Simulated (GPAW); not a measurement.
Crystal: TePtSe.

```
Pt Te Se
1.0
     3.90767    0.00000    0.00000
    -1.95383    3.38414    0.00000
     0.00000    0.00000    5.34241
Pt Te Se
1 1 1
Direct
  0.33333 0.66667 0.99249
  0.00000 0.00000 0.25261
  0.66667 0.33333 0.75490
```

The cell comes from a database or a generator and needn't be the stable form of this composition.

| Item | Value |
| --- | --- |
| Program | GPAW 26.7.0 |
| Task | single point |
| Functional | PBEsol |
| Potentials or basis | PAW data sets generated in the run's folder for this functional |
| Cutoff | 600 eV |
| Basis | pw |
| k mesh | 8 × 8 × 5 |
| Occupations | fermi-dirac, width 0.05 eV |
| Spin | no spin polarisation |

On this cell: pressure -2.8 GPa; largest force 0.091 eV/Å; band gap on the k mesh none (metal or under the smearing width).

The same run follows on a disturbed copy (atoms moved at random, drawn with an rms of 0.05 Å):

```xyz
3
Lattice="3.9077 0.0000 0.0000 -1.9538 3.3841 0.0000 0.0000 0.0000 5.3424" Properties=species:S:1:pos:R:3 pbc="T T T"
Pt   -0.0389    2.2433    5.3147
Te   -0.0029    0.0453    1.3558
Se    1.9719    1.1140    4.0118
```

Problem. What changes?

Solution. The energy (extrapolated to zero smearing) moves by +10.0 meV/atom; pressure -3.1 GPa; largest force 0.693 eV/Å; band gap on the k mesh none (metal or under the smearing width).

Forces in eV/Å, atoms in the order of the input:
```
Pt   0.488  0.414 -0.267
Te  -0.220 -0.411 -0.034
Se  -0.268 -0.003  0.301
```

Stress tensor (GPa, compression positive):
```
-3.39 -0.08  0.08
-0.08 -2.07 -1.24
 0.08 -1.24 -3.92
```

Timing: of two timed runs behind this (PBEsol single point; inputs of 3 atoms), the shorter needed 47 s of wall time and the longer 2.8 min, on one thread of Arm Neoverse V2. The hosts were shared with other jobs, which can slow a run.
